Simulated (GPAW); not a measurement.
Crystal: MoW.

```
W Mo
1.0
     1.57928   -2.23430    0.00000
     1.57928    2.23430    0.00000
     0.00000    0.00000    4.48659
W Mo
1 1
Cartesian
  1.5793 0.0000 2.2433
  0.0000 0.0000 0.0000
```

The cell comes from a database or a generator and needn't be the stable form of this composition.

| Property | Result |
| --- | --- |
| Program | GPAW 26.7.0 |
| Task | relaxation of cell and atoms |
| Functional | PBEsol |
| Dispersion | D3 |
| Potentials or basis | PAW data sets generated in the run's folder for this functional |
| Cutoff | 600 eV |
| Basis | pw |
| k mesh | 8 × 8 × 5 |
| Occupations | fermi-dirac, width 0.05 eV |
| Spin | no spin polarisation |

At the start: pressure -12.7 GPa; volume 15.83 Å³/atom.

**Question.** Where does the relaxation end?

**Answer.** Over 6 steps the energy falls by 29.0 meV/atom and the volume is 15.14 Å³/atom (-4.3 %); space group Cmmm (No. 65, to 0.05 Å).

The path:
| step | energy change (eV) | largest force (eV/Å) | pressure (GPa) | volume (Å³) |
| --- | --- | --- | --- | --- |
| 1 | 0.0000 | 0.0000 | -12.74 | 31.66 |
| 2 | -0.0481 | 0.0000 | -5.30 | 30.82 |
| 3 | -0.0574 | 0.0000 | 0.37 | 30.25 |
| 4 | -0.0576 | 0.0000 | 0.14 | 30.27 |
| 5 | -0.0580 | 0.0000 | -0.13 | 30.30 |
| 6 | -0.0580 | 0.0000 | -0.03 | 30.29 |

Final structure:
```yaml
crystal:
  lattice:
    - [1.55733, -2.21513, 0.00000]
    - [1.55733, 2.21513, 0.00000]
    - [0.00000, 0.00000, 4.39011]
  atoms:
    - { symbol: W, position: [0.50000, 0.50000, 0.50000] }
    - { symbol: Mo, position: [0.00000, 0.00000, 0.00000] }
```

Caveat: the real-space grid changes only in steps as the cell moves; pairwise dispersion overbinds metals, which lowers pressure and volume.

The PBEsol+D3 cell relaxation behind this (2 atoms in its input) took 63 s of wall time on one thread of AMD EPYC 9R45 (Zen 5). The host was shared with other jobs, which can slow a run.
